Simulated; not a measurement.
**SnSb**

The computed numbers are results of PBE, scalar-relativistic (no spin polarisation) in a plane-wave PAW code at 420 eV, Γ-centred 10×10×10 mesh, 0.05 eV Gaussian smearing; PAW files: the program's generated set soft_2.

```cif
data_structure
_symmetry_space_group_name_H-M 'R-3m:H'
_symmetry_Int_Tables_number 166
_cell_length_a 4.3748
_cell_length_b 4.3748
_cell_length_c 10.7432
_cell_angle_alpha 90.000
_cell_angle_beta 90.000
_cell_angle_gamma 120.000
_cell_volume 178.07
loop_
_atom_site_label
_atom_site_type_symbol
_atom_site_symmetry_multiplicity
_atom_site_Wyckoff_symbol
_atom_site_fract_x
_atom_site_fract_y
_atom_site_fract_z
_atom_site_occupancy
Sn1 Sn 3 a 0.00000 0.00000 0.00000 1
Sb1 Sb 3 b 0.66667 0.33333 0.83333 1
```

The chain of runs began from a cell as deposited in COD, expanded in volume.

The cell above was scaled in volume, and shape and atoms were relaxed at each volume within its symmetry. Energies are counted from the cell above.

Cell and atoms are those of this level's equilibrium.

```json
{"V (Å³/atom)": "28.49", "ΔE (meV/atom)": "8.5", "P (GPa)": "2.3"}
{"V (Å³/atom)": "29.08", "ΔE (meV/atom)": "2.1", "P (GPa)": "1.1"}
{"V (Å³/atom)": "29.68", "ΔE (meV/atom)": "0.0", "P (GPa)": "0.0"}
{"V (Å³/atom)": "30.27", "ΔE (meV/atom)": "1.7", "P (GPa)": "-0.9"}
{"V (Å³/atom)": "30.87", "ΔE (meV/atom)": "6.9", "P (GPa)": "-1.8"}
```

Question: What do the points give for the equilibrium volume, the bulk modulus and its pressure derivative (third-order Birch–Murnaghan)?

Answer: V0 = 29.69 Å³/atom, B0 = 51 GPa, B0′ = 4.9.

B0·V0 = 51.3 GPa × 29.69 Å³ = 9.52 eV/atom sets the scale: near the minimum ΔE ≈ ½ B0 V0 x², with x = V/V0 − 1, and a pressure of 0.5 GPa squeezes the volume by about 1 %. At the ends of the curve: x = −4.1 % predicts 7.8 meV/atom and the run gives 8.5; x = +3.9 % predicts 7.4 meV/atom and the run gives 6.9. The lopsidedness is anharmonic: atoms resist being pushed together more than being pulled apart.

Scalar-relativistic only: spin–orbit splittings of the heavy atoms' levels are missing. The cell is a metal with an odd number of electrons, and spin polarisation wasn't tried.

Wall-clock times with 2 atoms in the input, where recorded: PBE fixed-volume relaxation (4 runs), 3.2 to 4.1 s each; PBE single point, 8 s. They ran on 4 threads of Arm Neoverse V2. Launch command: `dft run input.yaml --threads 4 --pin off --max-ram 7168MiB --backend cpu --events-out ev --progress --plain --runs-dir out`. Each time covers all that its run computed. The hosts were shared with other jobs. The program was a development build.
